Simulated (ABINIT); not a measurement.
The system is Si.

```
CELL_PARAMETERS angstrom
-2.37137 2.37137 1.32927
2.37137 -2.37137 1.32927
2.37137 2.37137 -1.32927
ATOMIC_POSITIONS crystal
Si 0.50000 0.50000 0.00000
Si 0.25000 0.75000 0.50000
```

This isn't the form of Si at room conditions, which is diamond.

Base run:

- Program: ABINIT 10.8.3 (patched build)
- Functional: PBE
- Potentials or basis: SG15 NC PBE v1.2
- Cutoff: 490 eV
- k mesh: 11 × 11 × 11
- Occupations: fermi-dirac, width 0.05 eV
- Spin: no spin polarisation

Its results: band gap on the k mesh none (metal or under the smearing width); pressure 3.6 GPa.

Problem. The run is repeated on the same cell with these changes: potentials or basis from SG15 NC PBE v1.2 to JTH PAW PBE v2.0; cutoff from 490 eV to 408 eV. What comes out?

Solution. Band gap on the k mesh none (metal or under the smearing width); pressure 3.2 GPa.

Run times: of two timed runs behind this (PBE single point; inputs of 2 atoms), the shorter took 11 s of wall time and the longer 15 s, on one thread of Arm Neoverse V2. Launch command: `abinit run.abi > log 2>&1`. The hosts were shared with other jobs.
